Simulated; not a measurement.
# Cr (Im-3m): further runs

The runs below take Cr through single point, equation of state, with r2SCAN+D4.

Everything below comes from runs of the program. Logs are shortened: lines on timing, memory, paths and dates and some standing lists are left out, and cuts for length are marked.

### 1 Starting point

Symmetry: Im-3m, No. 229, cubic system. The conventional cell has a = 2.969 Å, b = 2.969 Å, c = 2.969 Å, α = 90.00°, β = 90.00°, γ = 90.00°. Cr (site symmetry m-3m) has 8 Cr at 2.57 Å as nearest neighbours.

### 2 Single point, r2SCAN+D4, collinear spin, ferromagnetic start, 12.30 Å³/atom (volume scaled by 0.94)

input.yaml

```yaml
crystal:
  lattice:
    - [-1.4541462833, 1.4541462833, 1.4541462833]
    - [1.4541462833, -1.4541462833, 1.4541462833]
    - [1.4541462833, 1.4541462833, -1.4541462833]
  atoms:
    - { symbol: Cr, position: [0.0, 0.0, 0.0], spin: 3.0 }
hamiltonian:
  xc: r2scan
  pseudopotentials: { kind: paw }
  dispersion: d4
magnetization:
  spin_polarized: true
kpoints:
  mp_grid: { grid: [12, 12, 12] }
scf:
  occupations: { method: fermi_dirac, width: 0.05 }
output:
  forces: true
  stress: true
  eigenvalues: true
```

Potentials or basis: built-in PAW.

Started as:

```
$ dft run input.yaml --threads 2 --pin off --max-ram 5120MiB --backend cpu --events-out ev --progress --plain --runs-dir out
```

Standard output:

```text
Warning: RAYON_NUM_THREADS=2 ignored (pool sized by the plan → 2); use --threads N
Engine: dft, aarch64-unknown-linux-gnu
Pseudopotentials: kind: paw
Pseudopotential: Cr, paw, valence charge 14, recommended cutoff 500 eV (meta_gga), Cr.paw
Functional definition: r2SCAN
  parameter k0 = 0.174
  parameter k1 = 0.065
  parameter a1 = 4.9479
  exchange = r2scan_x(k0 = k0, k1 = k1, a1 = a1)
  correlation = r2scan_c
Crystal: 1 atoms, lattice volume = 12.299 Å³
Basis set: ecut = 500 eV, 321 PW (Γ), exchange–correlation on 80×80×80 points (64 copies of the dense FFT grid, shifted against one another)
Bands: 13, of which v1, the nominal top of the filled ones, is band 7 counted from 1 (6 counted from 0)
Symmetry: 48 space group operations
Space group: Im-3m (ITA 229), of the structure as read, at distance tolerance 2.3e-5 Å
Magnetic group: BNS 229.140 (UNI 1642), of the structure as read, at distance tolerance 2.3e-5 Å
k-points: 72 of 1728
Non-local potential: Cr, projectors of the file, l = 0: 3, l = 1: 2, l = 2: 3, l = 3: 1
PAW form: soft (Blöchl's): semilocal exchange-correlation on the pseudo side does not see the compensation charge
PAW frozen core: Cr, regenerated for the run's functional (the file was generated under x = pbe(κ = 0.804, μ = 0.2195149727645171), c = pbe(β = 0.06672455060314922))
PAW one-centre angular grid: Cr, 590 points (default); XC on 160 Gauss nodes
Initial density: superposition of atomic densities (chi_scale 0.1, normalization cell)
Starting moments: Σ|m| = 3 μB on 1 of 1 site
Initial wavefunctions: pseudopotential atomic-orbital guess
Functional: x = r2scan, c = r2scan; τ floored in thin density (d = 2e-4 eV/Å³)
SCF iter   1: F=—  HF=-3382.498542 eV  |F-HF|=—  |Δ(HF+E_count)|=         —  Δρ=1.58e-1 (↑1.58e-1 ↓5.76e-2)  dr2=3.76e0  dr2_τ=3.01e-2  dr2_m=5.94e-1  M=1.960 μB ∫|m|=1.960 μB  β_m=0.86  ethr=3.10e-3  ⟨swp⟩=4.0  Hψ=8470  notcnv=0
Mixer restart at iter 1: flushing history
preconditioner: auto → none  [metal: Δε(μ)=0.014 eV  Ē_g=12.431 eV  σ=0.050 eV  W_gap=0.07  n_scr=0 (ndim 8)  ℏωp=25.9 eV  f_vac=0.000  D(μ)=1.87/eV (n_scr^D=18)]
SCF iter   2: F=—  HF=-3381.485241 eV  |F-HF|=—  |Δ(HF+E_count)|=    1.01e0  Δρ=2.79e-2 (↑2.43e-2 ↓2.79e-2)  dr2=2.59e-1  dr2_τ=7.28e-3  dr2_m=1.13e-2  M=1.887 μB ∫|m|=1.887 μB  β_m=1.00  ethr=3.10e-3  ⟨swp⟩=2.0  Hψ=4708  notcnv=0  defer=120  κ⁻¹=1.0e0(r=1)
SCF iter   3: F=—  HF=-3384.168486 eV  |F-HF|=—  |Δ(HF+E_count)|=         —  Δρ=1.90e-1 (↑1.90e-1 ↓1.60e-1)  dr2=2.26e-1  dr2_τ=1.10e-1  dr2_m=3.38e0  M=0.029 μB ∫|m|=0.098 μB  β_m=1.00  ethr=1.85e-3  ⟨swp⟩=2.4  Hψ=3223  notcnv=0  defer=119
Mixer restart at iter 3: flushing history
SCF iter   4: F=—  HF=-3382.662699 eV  |F-HF|=—  |Δ(HF+E_count)|=    1.51e0  Δρ=3.48e-2 (↑2.90e-2 ↓3.48e-2)  dr2=3.56e-1  dr2_τ=2.95e-3  dr2_m=1.75e-3  M=0.012 μB ∫|m|=0.038 μB  β_m=0.50  ethr=3.57e-4  ⟨swp⟩=2.9  Hψ=4204  notcnv=0  defer=127
SCF iter   5: F=—  HF=-3382.533497 eV  |F-HF|=—  |Δ(HF+E_count)|=   1.29e-1  Δρ=5.55e-3 (↑2.34e-3 ↓5.55e-3)  dr2=4.36e-3  dr2_τ=8.35e-4  dr2_m=5.93e-4  M=0.012 μB ∫|m|=0.031 μB  β_m=0.80  ethr=3.57e-4  ⟨swp⟩=2.6  Hψ=4244  notcnv=0  defer=79  κ⁻¹=1.0e0(r=1)
SCF iter   6: F=—  HF=-3382.535769 eV  |F-HF|=—  |Δ(HF+E_count)|=   2.27e-3  Δρ=1.73e-3 (↑6.49e-4 ↓1.73e-3)  dr2=6.40e-5  dr2_τ=7.67e-6  dr2_m=1.38e-4  M=0.009 μB ∫|m|=0.019 μB  β_m=0.90  ethr=3.11e-5  ⟨swp⟩=2.3  Hψ=3701  notcnv=0  defer=93  κ⁻¹=3.4e-3(r=2)
SCF iter   7: F=—  HF=-3382.536336 eV  |F-HF|=—  |Δ(HF+E_count)|=   5.67e-4  Δρ=8.91e-4 (↑5.12e-4 ↓8.91e-4)  dr2=3.10e-5  dr2_τ=2.50e-6  dr2_m=3.36e-5  M=0.006 μB ∫|m|=0.011 μB  β_m=1.00  ethr=4.57e-7  ⟨swp⟩=2.0  Hψ=2887  notcnv=0  defer=93  κ⁻¹=1.2e-4(r=3)
SCF iter   8: F=—  HF=-3382.536735 eV  |F-HF|=—  |Δ(HF+E_count)|=   3.99e-4  Δρ=2.81e-4 (↑2.81e-4 ↓2.08e-4)  dr2=7.96e-6  dr2_τ=3.63e-7  dr2_m=1.14e-6  M=0.002 μB ∫|m|=0.003 μB  β_m=0.70  ethr=2.21e-7  ⟨swp⟩=2.0  Hψ=2897  notcnv=0  defer=93  κ⁻¹=7.2e-6(r=4)
SCF iter   9: F=—  HF=-3382.536872 eV  |F-HF|=—  |Δ(HF+E_count)|=   1.37e-4  Δρ=1.07e-4 (↑9.49e-5 ↓1.07e-4)  dr2=1.50e-6  dr2_τ=8.68e-8  dr2_m=2.50e-7  M=0.001 μB ∫|m|=0.001 μB  β_m=0.66  ethr=5.68e-8  ⟨swp⟩=2.0  Hψ=2891  notcnv=0  defer=93  κ⁻¹=9.5e-7(r=5)
SCF iter  10: F=—  HF=-3382.536899 eV  |F-HF|=—  |Δ(HF+E_count)|=   2.77e-5  Δρ=3.79e-5 (↑1.51e-5 ↓3.79e-5)  dr2=2.08e-7  dr2_τ=3.83e-9  dr2_m=3.26e-8  M=0.000 μB ∫|m|=0.000 μB  β_m=0.49  ethr=1.07e-8  ⟨swp⟩=2.0  Hψ=2896  notcnv=0  defer=93  κ⁻¹=1.4e-7(r=6)
SCF iter  11: F=—  HF=-3382.536900 eV  |F-HF|=—  |Δ(HF+E_count)|=   3.41e-7  Δρ=1.44e-5 (↑1.08e-5 ↓1.44e-5)  dr2=2.57e-8  dr2_τ=1.11e-9  dr2_m=8.80e-9  M=0.000 μB ∫|m|=0.000 μB  β_m=0.49  ethr=1.49e-9  ⟨swp⟩=2.0  Hψ=2771  notcnv=0  defer=93  κ⁻¹=3.6e-8(r=7)
SCF iter  12: F=—  HF=-3382.536900 eV  |F-HF|=—  |Δ(HF+E_count)|=   2.04e-8  Δρ=2.43e-6 (↑1.64e-6 ↓2.43e-6)  dr2=5.85e-10  dr2_τ=3.26e-11  dr2_m=2.55e-10  M=0.000 μB ∫|m|=0.000 μB  β_m=0.35  ethr=1.84e-10  ⟨swp⟩=2.0  Hψ=2884  notcnv=0  defer=93  κ⁻¹=3.5e-9(r=8)
SCF iter  13: F=—  HF=-3382.536900 eV  |F-HF|=—  |Δ(HF+E_count)|=  5.50e-10  Δρ=1.12e-6 (↑1.12e-6 ↓1.08e-6)  dr2=8.68e-11  dr2_τ=1.21e-11  dr2_m=9.02e-11  M=0.000 μB ∫|m|=0.000 μB  β_m=1.00  ethr=4.18e-12  ⟨swp⟩=2.8  Hψ=2769  notcnv=0  defer=93  κ⁻¹=6.7e-9(r=8)
SCF iter  14: F=-3382.536900 eV  HF=-3382.536900 eV  |F-HF|=7.09e-11  |Δ(HF+E_count)|=   1.00e-9  Δρ=3.31e-7 (↑3.18e-7 ↓3.31e-7)  dr2=1.89e-12  dr2_τ=5.95e-13  dr2_m=9.64e-12  M=-0.000 μB ∫|m|=0.000 μB  ethr=1.00e-12  ⟨swp⟩=3.2  Hψ=6877  notcnv=0
SCF 1 converged in 14 iterations: F = -3382.536900 eV  dr2 = 1.89e-12
WARN: the starting moments were not kept: the SCF closed with an absolute magnetisation of 2.7e-6 μB, where they sum to 3 μB in size (1 site). That is at most 0.1 of that sum. Measured as dr2_m measures the in/out step, that magnetisation stands 4.6e-12 eV from none, at or under the dr2_threshold of 1.0e-7 eV: it is no larger than a step whose dr2_m would equal this threshold. The system may hold no moment; this SCF shows only that its start led to no more than that. To try another start: raise the starting moments (crystal.atoms[].spin, magnetization.per_species, magnetization.initial_magnetization, or on a non-collinear deck that types none of these the spinor_matrix: blocks that start its atoms; where the total moment is fixed, keep their sum and leave initial_magnetization as it is; typed ones take the place of any that the run laid by itself, positive ones on a crystal's lanthanoids without a Hubbard term where scf.initial_density.shell_occupations: [] is typed) or, if the notice of its spin-set hold's release reads "site moments contracting" or "site moments show no strong build", lengthen the hold (scf.mixing.spin_hold: { on: { confirm: 4 } }). Each may lead to a state that holds a moment. A second SCF, from the converged charge density, with the starting moments and any scf.initial_density.shell_occupations laid on it anew, would have followed, and was not run: the deck does not ask for one (magnetization.retry_lost_moments is false, the default). To let it run, set magnetization.retry_lost_moments: true and run the deck again, where that key's refused combinations let it; where memory then withholds it, that run's warning says so.
this state was not tested for a lower state beside it, because the mixer in use, unlike msr1, does not test its closes by its own steps (another_mixer; see scf.mixing.algorithm and scf.lower_state_search)
SCF converged after 14 iterations
Magnetization: -0.0000 μB (7.0000 up, 7.0000 down)
Absolute magnetization: 0.0000 μB (∫|ρ↑−ρ↓|, with the PAW one-centre terms)
Spin contamination: 0.0000 ħ² per cell (⟨S²⟩ above its minimum at these occupations)
Per-site moments (μB) at R_I (Å): [(-1.3037731334953474e-6, 1.0389452882791317)]
Free energy (F): -3382.536900 eV
Harris-Foulkes:  -3382.536900 eV  (|F-HF|=7.09e-11)
Internal energy: -3382.531549 eV  (E = F + TS)
E sigma→0 (E₀):  -3382.534224 eV
Entropy (-TS):   -0.005351 eV (-5.351 meV/atom)
Fermi energy:    17.885950 eV
--- Per-component energies (eV) ---
  E_band       = -180.622395
  E_kinetic    = 341.657775
  E_local      = -1226.441500  (includes V_loc(G=0)·N_el)
  E_nonlocal   = 77.848341
  E_hartree    = 529.522834
  E_xc         = -137.428098
  E_vxc        = -199.932426  (∫ρ·V_xc dr)
  E_paw        = -1201.441582  (= ΣΔE_a)
  E_vpaw       = -245.404748  (= ΣTr[D̂ρ^β])
  E_aug_tail   = 0.000240  (compensation charges beyond the density's cutoff)
  E_vtau       = 12.604277  (kinetic-family band-sum trace: ∫τ·v_τ [+ j·A + Jᵃ·Aᵃ] dr)
  E_ewald      = -1765.833281
  E_disp       = -0.143948  (pairwise vdW)
  E_core_change = -0.272327  (= ΣΔE_core)
  E_smearing   = -0.005351  (= −TS)
  E_closure    = 0.000000  (closes the sum)
  Σ components = -3382.536900   (vs F -3382.536900, Δ=0.00e0)
--- Forces (eV/Å), atoms counted from 1 ---
  atom   1  Cr    -0.00000000     0.00000000     0.00000000
  max |Σ_I F_I| component: 8.63e-32 eV/Å
--- Stress (GPa, compression-positive) ---
      -21.153057      -0.000000       0.000000
        0.000000     -21.153057      -0.000000
       -0.000000       0.000000     -21.153057
  P = ⅓ Tr σ = -21.1531 GPa (-211.531 kbar)
--- Band table (eV; the first three rows and the last of 144) ---
  k-point 0 ↑: bands = ["-56.7801", "-26.4040", "-26.4040", "-26.4040", "9.7808", "17.0682", "17.0682", "17.0682", "19.3120", "19.3120", "40.6307", "40.6307", "40.6307"]
  k-point 1 ↑: bands = ["-56.7690", "-26.4588", "-26.4210", "-26.4042", "10.0816", "16.9567", "17.0463", "17.2641", "19.1910", "19.3197", "39.7357", "40.4682", "40.7696"]
  k-point 2 ↑: bands = ["-56.7386", "-26.6071", "-26.4674", "-26.4050", "10.9307", "16.6619", "16.9323", "17.8220", "18.9811", "19.3498", "37.5114", "39.6309", "41.1090"]
  k-point 71 ↓: bands = ["-56.4954", "-26.9500", "-26.9500", "-26.9500", "13.9614", "13.9614", "20.2525", "20.2525", "20.2525", "28.4018", "28.4018", "28.4018", "34.8678"]
```

It took 3.8 s on 2 threads of Arm Neoverse V1, shared host; peak memory 0.32 GiB.

Results:

- Free energy: -3382.5369 eV
- Pressure: -21.2 GPa
- Band gap on the k mesh: none (metal or under the smearing width)
- Net moment: 0.00 μB per cell
- Absolute moment: 0.00 μB per cell

Caveat: the magnetic or orbital state may not be the lowest; the starting moments collapsed, and a magnetic state may lie lower; pairwise dispersion overbinds metals, which lowers pressure and volume; the PAW data sets come from PBE, with cores solved anew for the run's functional, which leaves a small shift of forces and pressure; the starting moments weren't kept.

### 3 Single point, r2SCAN+D4, collinear spin, ferromagnetic start, 12.56 Å³/atom (volume scaled by 0.96)

Edit input.yaml of step 2 so:

```diff
@@ -2,5 +2,5 @@
   lattice:
-    - [-1.4541462833, 1.4541462833, 1.4541462833]
-    - [1.4541462833, -1.4541462833, 1.4541462833]
-    - [1.4541462833, 1.4541462833, -1.4541462833]
+    - [-1.4643870875, 1.4643870875, 1.4643870875]
+    - [1.4643870875, -1.4643870875, 1.4643870875]
+    - [1.4643870875, 1.4643870875, -1.4643870875]
   atoms:
```

Potentials or basis: built-in PAW.

Started as:

```
$ dft run input.yaml --threads 2 --pin off --max-ram 5120MiB --backend cpu --events-out ev --progress --plain --runs-dir out
```

Wall time 4 s (2 threads of Arm Neoverse V1, shared host); peak memory 0.32 GiB.

The run converged. Its results:

```yaml
Free_energy: -3382.4992 eV
Pressure: -24.9 GPa
Band_gap_on_the_k_mesh: none (metal or under the smearing width)
Net_moment: 0.00 μB per cell
Absolute_moment: 0.00 μB per cell
```

Caveat: the magnetic or orbital state may not be the lowest; the starting moments collapsed, and a magnetic state may lie lower; pairwise dispersion overbinds metals, which lowers pressure and volume; the PAW data sets come from PBE, with cores solved anew for the run's functional, which leaves a small shift of forces and pressure; the starting moments weren't kept.

### 4 Single point, r2SCAN+D4, collinear spin, ferromagnetic start, 12.82 Å³/atom (volume scaled by 0.98)

Edit input.yaml of step 3 so:

```diff
@@ -2,5 +2,5 @@
   lattice:
-    - [-1.4643870875, 1.4643870875, 1.4643870875]
-    - [1.4643870875, -1.4643870875, 1.4643870875]
-    - [1.4643870875, 1.4643870875, -1.4643870875]
+    - [-1.4744866279, 1.4744866279, 1.4744866279]
+    - [1.4744866279, -1.4744866279, 1.4744866279]
+    - [1.4744866279, 1.4744866279, -1.4744866279]
   atoms:
```

Started as:

```
$ dft run input.yaml --threads 2 --pin off --max-ram 5120MiB --backend cpu --events-out ev --progress --plain --runs-dir out
```

It took 4 s on 2 threads of Arm Neoverse V1, shared host; peak memory 0.32 GiB.

The run converged. Its results:

| Quantity | Value |
| --- | --- |
| Free energy | -3382.4558 eV |
| Pressure | -28.2 GPa |
| Band gap on the k mesh | none (metal or under the smearing width) |
| Net moment | 0.00 μB per cell |
| Absolute moment | 0.00 μB per cell |

Caveat: the magnetic or orbital state may not be the lowest; the starting moments collapsed, and a magnetic state may lie lower; pairwise dispersion overbinds metals, which lowers pressure and volume; the PAW data sets come from PBE, with cores solved anew for the run's functional, which leaves a small shift of forces and pressure; the starting moments weren't kept.

### 5 Single point, r2SCAN+D4, collinear spin, ferromagnetic start, 13.08 Å³/atom

Edit input.yaml of step 4 so:

```diff
@@ -2,5 +2,5 @@
   lattice:
-    - [-1.4744866279, 1.4744866279, 1.4744866279]
-    - [1.4744866279, -1.4744866279, 1.4744866279]
-    - [1.4744866279, 1.4744866279, -1.4744866279]
+    - [-1.4844496776, 1.4844496776, 1.4844496776]
+    - [1.4844496776, -1.4844496776, 1.4844496776]
+    - [1.4844496776, 1.4844496776, -1.4844496776]
   atoms:
```

Started as:

```
$ dft run input.yaml --threads 2 --pin off --max-ram 5120MiB --backend cpu --events-out ev --progress --plain --runs-dir out
```

Wall time 4.1 s (2 threads of Arm Neoverse V1, shared host); peak memory 0.32 GiB.

It converged, with:

```yaml
Free_energy: -3382.4073 eV
Pressure: -31.1 GPa
Band_gap_on_the_k_mesh: none (metal or under the smearing width)
Net_moment: 0.00 μB per cell
Absolute_moment: 0.00 μB per cell
```

Caveat: the magnetic or orbital state may not be the lowest; the starting moments collapsed, and a magnetic state may lie lower; pairwise dispersion overbinds metals, which lowers pressure and volume; the PAW data sets come from PBE, with cores solved anew for the run's functional, which leaves a small shift of forces and pressure; the starting moments weren't kept.

### 6 Single point, r2SCAN+D4, collinear spin, ferromagnetic start, 13.35 Å³/atom (volume scaled by 1.02)

Edit input.yaml of step 5 so:

```diff
@@ -2,5 +2,5 @@
   lattice:
-    - [-1.4844496776, 1.4844496776, 1.4844496776]
-    - [1.4844496776, -1.4844496776, 1.4844496776]
-    - [1.4844496776, 1.4844496776, -1.4844496776]
+    - [-1.4942807567, 1.4942807567, 1.4942807567]
+    - [1.4942807567, -1.4942807567, 1.4942807567]
+    - [1.4942807567, 1.4942807567, -1.4942807567]
   atoms:
```

Potentials or basis: built-in PAW.

Started as:

```
$ dft run input.yaml --threads 2 --pin off --max-ram 5120MiB --backend cpu --events-out ev --progress --plain --runs-dir out
```

Run time: 4 s. Hardware: 2 threads of Arm Neoverse V1, shared host; peak memory 0.32 GiB.

Results (log left out):

- Free energy: -3382.3543 eV
- Pressure: -33.7 GPa
- Band gap on the k mesh: none (metal or under the smearing width)
- Net moment: 0.00 μB per cell
- Absolute moment: 0.00 μB per cell

Caveat: the magnetic or orbital state may not be the lowest; the starting moments collapsed, and a magnetic state may lie lower; pairwise dispersion overbinds metals, which lowers pressure and volume; the PAW data sets come from PBE, with cores solved anew for the run's functional, which leaves a small shift of forces and pressure; the starting moments weren't kept.

### 7 Single point, r2SCAN+D4, collinear spin, ferromagnetic start, 13.61 Å³/atom (volume scaled by 1.04)

Edit input.yaml of step 6 so:

```diff
@@ -2,5 +2,5 @@
   lattice:
-    - [-1.4942807567, 1.4942807567, 1.4942807567]
-    - [1.4942807567, -1.4942807567, 1.4942807567]
-    - [1.4942807567, 1.4942807567, -1.4942807567]
+    - [-1.5039841504, 1.5039841504, 1.5039841504]
+    - [1.5039841504, -1.5039841504, 1.5039841504]
+    - [1.5039841504, 1.5039841504, -1.5039841504]
   atoms:
```

Started as:

```
$ dft run input.yaml --threads 2 --pin off --max-ram 5120MiB --backend cpu --events-out ev --progress --plain --runs-dir out
```

Wall time 4.2 s (2 threads of Arm Neoverse V1, shared host); peak memory 0.32 GiB.

It converged, with:

```yaml
Free_energy: -3382.2974 eV
Pressure: -36.0 GPa
Band_gap_on_the_k_mesh: none (metal or under the smearing width)
Net_moment: 0.00 μB per cell
Absolute_moment: 0.00 μB per cell
```

Caveat: the magnetic or orbital state may not be the lowest; the starting moments collapsed, and a magnetic state may lie lower; pairwise dispersion overbinds metals, which lowers pressure and volume; the PAW data sets come from PBE, with cores solved anew for the run's functional, which leaves a small shift of forces and pressure; the starting moments weren't kept.

### 8 Single point, r2SCAN+D4, collinear spin, ferromagnetic start, 13.87 Å³/atom (volume scaled by 1.06)

Edit input.yaml of step 7 so:

```diff
@@ -2,5 +2,5 @@
   lattice:
-    - [-1.5039841504, 1.5039841504, 1.5039841504]
-    - [1.5039841504, -1.5039841504, 1.5039841504]
-    - [1.5039841504, 1.5039841504, -1.5039841504]
+    - [-1.5135639255, 1.5135639255, 1.5135639255]
+    - [1.5135639255, -1.5135639255, 1.5135639255]
+    - [1.5135639255, 1.5135639255, -1.5135639255]
   atoms:
```

Started as:

```
$ dft run input.yaml --threads 2 --pin off --max-ram 5120MiB --backend cpu --events-out ev --progress --plain --runs-dir out
```

Wall time 4.7 s (2 threads of Arm Neoverse V1, shared host); peak memory 0.32 GiB.

It converged, with:

```
Free energy            : -3382.2371 eV
Pressure               : -37.9 GPa
Band gap on the k mesh : none (metal or under the smearing width)
Net moment             : 0.00 μB per cell
Absolute moment        : 0.00 μB per cell
```

Caveat: the magnetic or orbital state may not be the lowest; the starting moments collapsed, and a magnetic state may lie lower; pairwise dispersion overbinds metals, which lowers pressure and volume; the PAW data sets come from PBE, with cores solved anew for the run's functional, which leaves a small shift of forces and pressure; the starting moments weren't kept.

### 9 Equation of state, r2SCAN+D4, collinear spin, ferromagnetic start

Potentials or basis: built-in PAW.

This step only gathers the single runs of the series.

What came out:

```yaml
Equilibrium_volume: "11.23 Å³/atom (rough: see the caveat)"
Bulk_modulus: 284 GPa (rough)
```

Energy against volume, from the lowest point:
```
volume (Å³/atom)  energy (meV/atom)
          12.299               0.00
          12.561              37.66
          12.823              81.09
          13.084             129.58
          13.346             182.55
          13.608             239.47
          13.870             299.84
```

Caveat: the magnetic or orbital state may not be the lowest; the minimum lies near or beyond the end of the volumes run; the PAW data sets were made with another functional, which shifts forces and pressure a little.
